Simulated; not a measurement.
Clean, relaxed (100) surface of GaN, space group P6_3mc (No. 186) (top face towards +c; atoms held fixed, by place in the list: 1, 2, 3, 4, 5, 6, 7, 8, 9, 10, 11, 12):

```yaml
crystal:
  lattice:
    - [6.39313, 0.00000, 0.00000]
    - [0.00000, 5.20857, 0.00000]
    - [0.00000, 0.00000, 23.45938]
  atoms:
    - { symbol: Ga, position: [0.50000, 0.00081, 0.36233] }
    - { symbol: Ga, position: [0.00000, 0.00081, 0.36233] }
    - { symbol: N, position: [0.50000, 0.62419, 0.36233] }
    - { symbol: N, position: [0.00000, 0.62419, 0.36233] }
    - { symbol: Ga, position: [0.75000, 0.50081, 0.40166] }
    - { symbol: Ga, position: [0.25000, 0.50081, 0.40166] }
    - { symbol: N, position: [0.75000, 0.12419, 0.40166] }
    - { symbol: N, position: [0.25000, 0.12419, 0.40166] }
    - { symbol: Ga, position: [0.75000, 0.00081, 0.48033] }
    - { symbol: Ga, position: [0.25000, 0.00081, 0.48033] }
    - { symbol: N, position: [0.75000, 0.62419, 0.48033] }
    - { symbol: N, position: [0.25000, 0.62419, 0.48033] }
    - { symbol: Ga, position: [0.00000, 0.49859, 0.51741] }
    - { symbol: Ga, position: [0.50000, 0.49859, 0.51741] }
    - { symbol: N, position: [0.00000, 0.12300, 0.51859] }
    - { symbol: N, position: [0.50000, 0.12300, 0.51859] }
    - { symbol: Ga, position: [0.00000, 0.00440, 0.60195] }
    - { symbol: Ga, position: [0.50000, 0.00440, 0.60195] }
    - { symbol: N, position: [0.00000, 0.62893, 0.59918] }
    - { symbol: N, position: [0.50000, 0.62893, 0.59918] }
    - { symbol: Ga, position: [0.25000, 0.46974, 0.62597] }
    - { symbol: Ga, position: [0.75000, 0.46974, 0.62597] }
    - { symbol: N, position: [0.25000, 0.12282, 0.63676] }
    - { symbol: N, position: [0.75000, 0.12282, 0.63676] }
```

Level of theory: DFT PBE+D3(BJ), scalar-relativistic, plane waves, PAW. Settings: cutoff 420 eV, Γ-centred mesh 4×5×1 on the computed 24-atom cell, Gaussian smearing of 0.05 eV; no spin polarisation. A dipole correction removes the field between periodic images along c.

With the adsorbate the run is spin-polarised, so any moments that the slab's own atoms take up count into E_ads.

I (atom) is adsorbed on the top face, one adsorbate per 33.3 Å², and relaxed from 2 starting sites (fractions of a and b). E_ads counts from the clean slab and the free adsorbate (spin-polarised where it has unpaired electrons); negative means bound. Heights count from the highest slab atom after relaxation. Δp counts per cell along +c. Bonded neighbours lie within 1.25 times the sum of covalent radii (1.35 for H) and, on that scale, within 12 % of the closest. With the adsorbate the cell is lengthened along c to keep the vacuum.

```json
{"start": "top (N) at (0.75, 0.12)", "ends at": "(0.75, 0.77), 1 bonded neighbour (Ga)", "E_ads (eV)": "-2.07", "height (Å)": "2.19", "shortest contact": "I–Ga 2.60 Å", "Δp (e·Å)": "-0.060"}
{"start": "hollow (N-Ga-N) at (0.33, 0.74)", "ends at": "(0.25, 0.77), 1 bonded neighbour (Ga)", "E_ads (eV)": "-2.07", "height (Å)": "2.20", "shortest contact": "I–Ga 2.61 Å", "Δp (e·Å)": "-0.061"}
```

Among the sites tried, the lowest end comes from the top (N) at (0.75, 0.12) start; the hollow (N-Ga-N) at (0.33, 0.74) start ended within 0.02 eV of it, though not always at the same place; other sites may lie lower.

Each end is the local minimum or symmetric point that its start leads to. The slab is only 6.5 Å thick, so the energies aren't converged with thickness.

Wall-clock times, where recorded: PBE+D3(BJ) cell relaxation (4 atoms), 4.7 s on 8 threads; PBE+D3(BJ) relaxation (3 runs, 24 to 25 atoms), 4.3 to 12 min each on 4 threads; PBE+D3(BJ) single point, 6.2 min on one thread. They ran on various AMD EPYC, Arm Neoverse and Intel Xeon processors (where recorded). Launch command of the longest: `dft run input.yaml --threads 4 --pin off --max-ram 10240MiB --backend cpu --events-out ev --progress --plain --runs-dir out`. The times give a sense of scale, and aren't a controlled comparison. Some hosts were shared, so the times are rough. The program was a development build.
